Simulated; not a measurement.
EuNiGe3:

```
Eu Ge Ni
1.0
    -2.16576    2.16576    4.90648
     2.16576   -2.16576    4.90648
     2.16576    2.16576   -4.90648
Eu Ge Ni
1 3 1
Direct
  0.00163 0.00163 0.00000
  0.58318 0.58318 0.00000
  0.74737 0.24737 0.50000
  0.24737 0.74737 0.50000
  0.34594 0.34594 0.00000
```

The cell is a database's computed one.

| Quantity | Value |
| --- | --- |
| Program | unnamed code |
| Task | relaxation of cell and atoms |
| Functional | PBE |
| Potentials or basis | built-in PAW |
| Cutoff | 420 eV (not typed: the program's choice for these potentials) |
| k mesh | 9 × 9 × 9 |
| Occupations | fermi-dirac, width 0.05 eV |
| Spin | collinear spin, ferromagnetic start |
| Starting moments | [7.0, 0.0, 0.0, 0.0, 1.0] μB |

At the start: volume 18.41 Å³/atom.

How do energy, volume and symmetry change on relaxing?

It ends after 5 steps and the volume is 18.81 Å³/atom (+2.2 %); space group I4mm (No. 107, to 0.05 Å); moment 6.76 μB per cell.

Step by step:
```csv
step,energy change (eV),largest force (eV/Å),volume (Å³)
1,0.0000,0.1139,92.06
2,-0.0109,0.0492,94.06
3,-0.0113,0.0227,94.04
4,-0.0113,0.0067,94.06
5,-0.0120,0.0067,94.06
```

Final structure:
```
Eu Ge Ni
1.0
    -2.18077    2.18077    4.94442
     2.18077   -2.18077    4.94442
     2.18077    2.18077   -4.94442
Eu Ge Ni
1 3 1
Direct
  0.00272 0.00272 0.00000
  0.58187 0.58187 0.00000
  0.74756 0.24756 0.50000
  0.24756 0.74756 0.50000
  0.34578 0.34578 0.00000
```

Caveat: the plane-wave basis is chosen anew once the cell has moved, so the energies of steps on either side of that aren't comparable; without U or exact exchange the f levels are misplaced, which can shift volumes.

Run time: the PBE cell relaxation behind this (5 atoms in its input) needed 2.1 min of wall time on 2 threads of Intel Xeon 6975P-C (Granite Rapids), with a peak memory of 0.85 GiB. The command was `dft run input.yaml --threads 2 --pin off --max-ram 5632MiB --backend cpu --events-out ev --progress --plain --runs-dir out`. The host was shared with other jobs. The program was a development build.
